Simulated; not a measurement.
How stiff is this cell of VO2?

Cell: a structure deposited in the COD whose atoms were relaxed with PBE, the cell held.

```xyz
12
Lattice="5.3489 0.0000 0.0000 0.0000 4.5170 0.0000 -2.2920 0.0000 4.8618" Properties=species:S:1:pos:R:3 pbc="T T T"
V     0.7893    0.0275    1.1279
V     3.4136    2.2860    1.3030
V     2.2676    4.4895    3.7339
V    -0.3567    2.2310    3.5588
O    -1.5109    3.5965    4.3612
O     3.4218    1.3380    2.9315
O     4.5677    0.9205    0.5006
O    -0.3649    3.1790    1.9303
O     1.9237    1.3680    0.4696
O     2.2792    3.6265    1.9613
O     1.1332    3.1490    4.3923
O     0.7777    0.8905    2.9005
```

Sites (sets of like atoms) are named by element and the number of their first atom in this list.

All values are calculated (DFT, PBE, plane waves and PAW, scalar-relativistic, collinear spin, 420 eV cutoff, Γ-centred 8×8×8 k-points, Fermi–Dirac smearing 0.05 eV), not measured. Start moments as typed (μB): 1 on each V, none on the rest.

The cell is stretched along z (the third Cartesian axis of the run's cell), x and y held, and the ions relax again each time. Tension counts as positive.

| strain along z (%) | stress along z (GPa) | stress along x (GPa) |
| --- | --- | --- |
| -3 | -13.8 | -8.9 |
| -2 | -9.1 | -7.3 |
| -1 | -5.2 | -5.5 |
| 0 | -1.2 | -4.0 |
| +1 | 2.6 | -2.7 |
| +2 | ? | ? |
| +3 | 8.2 | -0.7 |

Problem. Estimate the row at +2 % from the others.

Solution. stress along z (GPa): 5.6; stress along x (GPa): -1.6. Worked: parabolas through the other 6 rows give 5.5 and -1.6 GPa at +2 %. Their slopes at zero strain are 368 GPa (the stiffness along z) and 138 GPa (the coupling of z to x). They hold at this cell, where the calculated pressure is 3.5 GPa.

All values belong to this cell and structure model. Semilocal functionals can leave a metal where correlation in the d or f shell opens a gap in the real compound, and that would change the values at and beside V. All moments are parallel here, as the start or the cell imposes; many such compounds order antiparallel, where fields and spin densities carried over to other atoms largely cancel. The magnetic order is the one that the run reached from its start moments, not necessarily the measured one.

Cost: 7 timed runs behind this (inputs of 12 atoms) took 2.5 to 5.3 min of wall time each (median 3.4 min), on 4 threads of AMD EPYC 7B13 (Zen 3). Launch command: `dft run input.yaml --threads 4 --pin off --max-ram 8192MiB --backend cpu --events-out ev --progress --plain --runs-dir out`. The hosts were shared, so the times are rough. The program was a development build.
